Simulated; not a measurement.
The cell is a 12-atom cell of SiO2 started from a crystallographic database; cell and atoms were relaxed with r2SCAN. It is orthorhombic, Ima2 (No. 46); conventional cell a = 9.837 Å, b = 8.545 Å, c = 5.104 Å, 17.88 Å³ an atom. Around Si lie 4 O at 1.60–1.62 Å; around O lie 2 Si at 1.61–1.62 Å; around O lie 2 Si at 1.62 Å; around O lie 2 Si at 1.60 Å.

```cif
data_structure
_symmetry_space_group_name_H-M 'Ima2'
_symmetry_Int_Tables_number 46
_cell_length_a 9.8371
_cell_length_b 8.5454
_cell_length_c 5.1038
_cell_angle_alpha 90.000
_cell_angle_beta 90.000
_cell_angle_gamma 90.000
_cell_volume 429.04
loop_
_atom_site_label
_atom_site_type_symbol
_atom_site_symmetry_multiplicity
_atom_site_Wyckoff_symbol
_atom_site_fract_x
_atom_site_fract_y
_atom_site_fract_z
_atom_site_occupancy
Si1 Si 8 c 0.09201 0.65018 0.49962 1
O1 O 8 c 0.05877 0.78671 0.29038 1
O2 O 4 b 0.25000 0.60060 0.47648 1
O3 O 4 a 0.00000 0.50000 0.43810 1
```

3 runs of a PAW code on this cell differ in the functional (and in the settings that go with it). Levels are in eV from each run's valence top; v1 is the last filled band, c1 the first empty one.

Run A, mean stress -0.1 GPa (compression positive):
```tsv
point	v4	v3	v2	v1	c1	c2
Γ	-0.99	-0.48	-0.38	-0.25	7.45	10.67
X	-0.49	-0.43	-0.02	-0.02	9.40	9.60
U₂	-0.49	-0.43	-0.05	-0.02	9.42	9.49
Λ₀	-1.04	-0.69	-0.26	0.00	9.94	10.29
```

Run B, mean stress -0.2 GPa (compression positive):
```tsv
point	v4	v3	v2	v1	c1	c2
Γ	-1.00	-0.48	-0.38	-0.25	8.22	11.45
X	-0.49	-0.43	-0.02	-0.02	10.16	10.38
U₂	-0.49	-0.43	-0.05	-0.02	10.19	10.27
Λ₀	-1.04	-0.69	-0.26	0.00	10.71	11.06
```

Run C, mean stress 0.0 GPa (compression positive):
```tsv
point	v4	v3	v2	v1	c1	c2
Γ	-0.96	-0.46	-0.36	-0.24	6.45	9.63
X	-0.47	-0.40	-0.02	-0.02	8.38	8.55
U₂	-0.47	-0.41	-0.05	-0.02	8.33	8.59
Λ₀	-1.00	-0.66	-0.25	0.00	9.01	9.29
```

Task: Match the runs to r2SCAN, HSE06, PBE0.

Result: A is HSE06, B is PBE0, C is r2SCAN. In order of the gap: r2SCAN 6.45, HSE06 7.45, PBE0 8.22 eV.

The values are computed, spin-unpolarised, and not measurements.

The stress of a hybrid is loosely converged in these runs.

Wall-clock times with 12 atoms in the input: r2SCAN single point, 20 s; PBE band structure, 23 s; r2SCAN relaxation, 58 s; HSE06 single point, 99 s; PBE0 single point, 1.7 min; PBE relaxation, 2.6 min. They ran on one NVIDIA H100 GPU, with 2 threads of AMD EPYC 7R13 (Zen 3). The times give a sense of scale, and aren't a controlled comparison. The hosts were shared, and the program was a development build.
